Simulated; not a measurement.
MgSc: how the free axis answers a strain

MgSc, Pm-3m, a = 3.563 Å. The structure is a Materials Project entry; whether it is the stable form wasn't checked. The program: PBEsol, PAW, 420 eV, Γ-centred 12×12×12 mesh on 2 atoms, Gaussian smearing 0.10 eV; no spin polarisation. Series: biaxial strain in the a-b plane, c and atoms relaxed; x is the strain in per cent. y is the change of c in per cent of 3.563 Å.

| x (%) | y (%) |
| --- | --- |
| -3.0 | 4.84 |
| -2.0 | 3.04 |
| -1.0 | 1.46 |
| 0.0 | 0.00 |
| 1.0 | -1.30 |
| 2.0 | ? |
| 3.0 | -3.52 |

Question: Fit y = c1 x + c2 x² to the other rows, say what c1 measures, and predict the missing y.

Answer: Least squares on the rows shown. y = −1.389 x + 0.07271 x². With no stress along c, c1 = −2C12/C11 = -1.389. At x = 2.0 the fit asked for gives -2.49 %. The run gave -2.45 %, so the fit is 0.04 % too low, 0.48 % of the span of the series, against an rms of 0.02 % on the fitted rows. With a term in x³ added, a fit to the same known rows predicts -2.47 %, which recovers part of the miss; the known rows don't hold the rest.

Wall times with 2 atoms in the input, where recorded: PBEsol single point, 4.1 s; PBEsol cell relaxation (6 runs), 39 to 50 s each. They ran on one thread (processor not recorded). This isn't a like-for-like benchmark. The program was a development build.
